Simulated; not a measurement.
# H interstitial in BN

Method: DFT PBE, scalar-relativistic, plane waves, PAW. (420 eV cutoff, 2×2×2 k-mesh, Gaussian smearing of 0.01 eV, collinear spin in charge 0 alone)

Host crystal, relaxed:

```
B N
1.0
     2.51218    0.00000    0.00000
    -1.25609    2.17561    0.00000
     0.00000    0.00000    8.34316
B N
2 2
Direct
  0.33333 0.66667 0.25000
  0.66667 0.33333 0.75000
  0.33333 0.66667 0.75000
  0.66667 0.33333 0.25000
```

Supercell of 48 atoms, rows in host cell vectors: 0 0 1; 2 -2 0; 2 4 0. Atoms relax at the host's cell, keeping the symmetry that the supercell leaves at the site. The cell is small, so energies carry finite-size errors of tenths of an eV. The host's Kohn–Sham gap is 4.40 eV. Atoms are taken from and returned to the elements' standard states. Charged cells are corrected for image charges with the computed static dielectric tensor (mean 4.4) and aligned with the host's potential at far atoms (alignment terms reach 0.05 eV; the program doubts the alignment in some charges, where it is up to 0.05 eV). No band-filling term is added, and the Fermi level counts from the host's valence band top.

Defect: H interstitial at (0.000, 0.000, 0.000) of the host cell.

(1) What is the formation energy of the neutral defect?

(2) Does the neutral defect carry a moment, and how do its surroundings relax?

(3) Charges +1, 0, -1 were computed. Which is stable where in the gap?

Answers

(1) 2.45 eV.

(2) It changes the cell's moment by 1.00 μB. The nearest neighbours before are 6 B at 2.54 Å, 6 N at 2.54 Å; after relaxation the atoms near the site are 6 B at 2.71 Å, 6 N at 2.72 Å; the largest move is 0.22 Å.

(3) Among the charges computed the stable one is 0 at the valence band top, changing to -1 at 3.22 eV. Other sites of the defect weren't tried. Levels between neighbouring charges: (+1/0) -0.55 eV, (0/-1) 3.22 eV.

Run times: 7 of the runs behind this (inputs of 2 to 49 atoms) took 0.82 to 40 s of wall time each (median 4.1 s), on 1 to 8 threads of Intel Xeon 6975P-C (Granite Rapids), where recorded. Among them: PBE single point (48 atoms), 2.5 s on 4 threads; PBE relaxation (3 runs, 49 atoms), 29 to 40 s each on 4 threads. The times give a sense of scale, and aren't a controlled comparison. Some machines were shared, so the times are rough. The program was a development build.
